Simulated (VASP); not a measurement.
Input of a VASP 6.6.1 run:

The input INCAR:

```
SYSTEM = TiPd
ALGO = Normal ; EDIFF = 1E-6
ENCUT = 520 ; GGA = PS
ISIF = 2 ; ISMEAR = -1
IVDW = 13 ; LASPH = .TRUE.
LCHARG = .TRUE. ; LELF = .TRUE.
LREAL = .FALSE. ; LVHAR = .TRUE.
LWAVE = .FALSE. ; NBANDS = 18
NELM = 100 ; PREC = Accurate
SIGMA = 0.15
```

KPOINTS

```
k-points
0
G
  8 8 8
  0 0 0
```

POSCAR

```
TiPd
1.0
    3.1800000000      0.0000000000      0.0000000000
    0.0000000000      3.1800000000      0.0000000000
    0.0000000000      0.0000000000      3.1800000000
Ti Pd
1 1
Direct
    0.5000000000      0.5000000000      0.5000000000
    0.0000000000     -0.0157232704      0.0000000000
```

Potentials or basis: VASP PAW PBE potentials, release 64 (Ti_sv, Pd).

Run with:

```console
$ cat potpaw_PBE.64/Ti_sv/POTCAR potpaw_PBE.64/Pd/POTCAR > POTCAR
$ mpirun -np 1 vasp_std > vasp.out
```

(1) What does it give for the largest force?

(2) Predict the band gap on the k mesh.

(3) Predict the pressure.

Answers

(1) 0.134 eV/Å.

(2) none (metal or under the smearing width).

(3) -8.1 GPa.

Caveat: the PAW data sets were made with another functional, which shifts forces and pressure a little; pairwise dispersion overbinds metals, which lowers pressure and volume.

Time and hardware: the PBEsol+D4 single point behind this (2 atoms in its input) needed 21 s on one MPI rank of Intel Xeon Platinum 8259CL (Skylake/Cascade Lake). The host was shared with other jobs, which can slow a run.
